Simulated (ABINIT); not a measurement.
A calculation with ABINIT 10.8.3 (patched build) of CoH (native input, structure from a POSCAR):

The input run.abi:

```
# Pseudopotentials
pp_dirpath "./"
pseudos "Co.GGA_PBE-JTH.xml, H.GGA_PBE-JTH.xml"

# Structure
structure "poscar:POSCAR"
natom 2

# Plane-wave basis
ecut 26.0
pawecutdg 48.0

# k points
kptopt 1
ngkpt 12 12 12
nshiftk 1
shiftk 0.0 0.0 0.0

# Exchange and correlation
ixc 11

# Bands and occupations
nband 14
occopt 3
tsmear 0.05 eV

# Spin
nsppol 2
spinat
     0.0000000000     0.0000000000     2.0000000000
     0.0000000000     0.0000000000     0.0000000000

# SCF cycle
nstep 100
tolvrs 1.0e-9

# Output
iomode 3
prtwf 0
prtden 0
prteig 0
prtebands 0
enunit 1
```

Contents of POSCAR:

```
CoH
1.0
    0.0000000000      1.8429617100      1.8429617100
    1.8429617100      0.0000000000      1.8429617100
    1.8429617100      1.8429617100      0.0000000000
Co H
1 1
Direct
    0.0000000000      0.0000000000      0.0000000000  Co
    0.5000000000      0.5000000000      0.5000000000  H
```

Potentials or basis: JTH PAW PBE v2.0.

Run with:

```bash
$ abinit run.abi > log 2>&1
```

The cell comes from a database or a generator and needn't be the stable form of this composition.

Question: Write the same calculation in another form: ASE script, structure from a POSCAR.

Answer: As run:

The input run.py:

```python
import json, os
import numpy as np
from ase.units import GPa
from ase.calculators.abinit import Abinit, AbinitProfile
from ase.io import read

atoms = read('POSCAR')
atoms.set_initial_magnetic_moments([2.0, 0.0])

profile = AbinitProfile(command='abinit', pp_paths=[os.path.abspath('pseudos')])
params = dict(
    pps='pawxml', xc='PBE',
    ecut=707.496,
    pawecutdg=1306.1465,
    kptopt=1,
    ngkpt=[12, 12, 12],
    nshiftk=1,
    shiftk=[0.0, 0.0, 0.0],
    ixc=11,
    nband=14,
    occopt=3,
    tsmear=0.05,
    nstep=100,
    tolvrs=1e-09,
    prtwf=0,
    prtden=0,
)

atoms.calc = Abinit(profile=profile, directory='run', **params)
energy = atoms.get_potential_energy()
forces = atoms.get_forces()
stress = atoms.get_stress()
print(f'energy {energy:.6f} eV')
print('forces (eV/A)')
print(np.round(forces, 5))
print('stress (GPa, Voigt, tension positive)', np.round(stress / GPa, 4))
json.dump(dict(energy=energy, forces=forces.tolist(), stress=stress.tolist(), cell=atoms.cell.tolist(), frac=atoms.get_scaled_positions(wrap=False).tolist()), open('results.json', 'w'))
```

The input POSCAR:

```
CoH
1.0
    0.0000000000      1.8429617100      1.8429617100
    1.8429617100      0.0000000000      1.8429617100
    1.8429617100      1.8429617100      0.0000000000
Co H
1 1
Direct
    0.0000000000      0.0000000000      0.0000000000
    0.5000000000      0.5000000000      0.5000000000
```

Potentials or basis: JTH PAW PBE v2.0.

Launch:

```bash
$ python run.py
```

Both were run:

|  | native input, structure from a POSCAR | ASE script, structure from a POSCAR |
| --- | --- | --- |
| Pressure | 3.1 GPa | 3.1 GPa |
| Band gap on the k mesh | none (metal or under the smearing width) | none (metal or under the smearing width) |
| Net moment | 1.17 μB per cell | 1.17 μB per cell |
| Site moments | Co +1.23; H -0.01 μB | Co +1.23; H -0.01 μB |
| Valence electrons inside the program's atomic spheres | Co 15.63; H 0.44 | Co 15.63; H 0.44 |

Keys that steer only the numerical path or the files written may differ.

Timing: of two timed runs behind this (PBE single point; inputs of 2 atoms), the shorter took 40 s of wall time and the longer 41 s, on one thread of Arm Neoverse V1. The hosts were shared with other jobs.
